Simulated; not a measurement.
BaO, 2 atoms in the cell. It takes space group Fm-3m (No. 225, cubic). The conventional cell has a = 5.500 Å, b = 5.500 Å, c = 5.500 Å, α = 90.00°, β = 90.00°, γ = 90.00°. Around Ba (site symmetry m-3m) lie 6 O at 2.75 Å. O (site symmetry m-3m) has 6 Ba at 2.75 Å as nearest neighbours. 

- Program: an electronic-structure code
- Task: relaxation of cell and atoms
- Functional: PBEsol
- Dispersion: D3(BJ)
- Potentials or basis: built-in PAW
- Cutoff: 420 eV (not typed: the program's choice for these potentials)
- k mesh: 8 × 8 × 8
- Occupations: fermi-dirac, width 0.05 eV
- Spin: no spin polarisation

Potentials or basis: built-in PAW.

The run is started by

```console
$ dft run input.yaml --threads 2 --pin off --max-ram 5632MiB --backend cpu --events-out ev --progress --plain --runs-dir out
```

Hardware: 2 threads of Intel(R) Xeon(R) 6975P-C (Granite Rapids), with other jobs on the host.

Q: Estimate the wall time of this run.

A: It took 2.6 s on 2 threads of Intel(R) Xeon(R) 6975P-C (Granite Rapids), with other jobs on the host, peak memory 0.38 GiB. Counts: scf iterations 43, plane waves 749, k points 29, bands 12, ion steps 7.
